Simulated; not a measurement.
**Bands of KYS$_{2}$**

```xyz
4
Lattice="2.0108 1.1609 7.2947 -2.0108 1.1609 7.2947 0.0000 -2.3219 7.2947" Properties=species:S:1:pos:R:3 pbc="T T T"
K     0.0000    0.0000    0.0000
Y     0.0000    0.0000   10.9420
S     0.0000    0.0000    5.1305
S     0.0000    0.0000   16.7535
```

Atom numbers follow the list: K1, Y2, S3, S4.

The structure is an experimental refinement, used without relaxation.

Level of theory: DFT, PBE, all-electron LAPW, scalar-relativistic.

Numerical set-up: a Γ-centred 9×9×9 k mesh, Fermi–Dirac smearing of 0.03 eV, basis error target 0.5 meV/atom, no spin polarisation.

Points in fractions of the reciprocal vectors of this cell: Γ (0, 0, 0), T (0.5, 0.5, 0.5), H2 (0.816, 0.184, 0.5), H0 (0.5, -0.184, 0.184), L (0.5, 0, 0), S0 (0.342, -0.342, 0), S2 (0.658, 0, 0.342), F (0.5, 0, 0.5). The path joins them by straight lines in the order Γ–T–H2–H0–L–Γ–S0–S2–F; legs that retrace an earlier one aren't tabulated. Energies are in eV from the top of the valence band.

Question: List the levels at H2 between -14 and 5.5 eV.

Answer: -12.56, -12.53, -12.34, -10.55, -10.54, -2.30, -2.22, -1.99, -1.25, -1.23, -1.11, 3.69, 4.32, 4.64.

Question: List the levels at S0 between -14 and 5.5 eV.

Answer: -12.55, -12.54, -12.34, -10.55, -10.53, -2.31, -2.17, -2.03, -1.24, -1.23, -1.12, 3.72, 4.46, 4.51.

Question: List the levels at Γ between -14 and 5.5 eV.

Answer: -12.56, -12.32 (×2), -11.35, -10.30, -2.92, -1.59 (×2), -0.29, 0.00 (×2), 3.50 (×2), 3.70, 4.01.

Question: What is the band gap?

Answer: 2.31 eV, indirect from Γ to F (0.5, 0, 0.5).

The run behind this (4 atoms in its input) took 82 s on one thread (processor not recorded). The program was a development build.
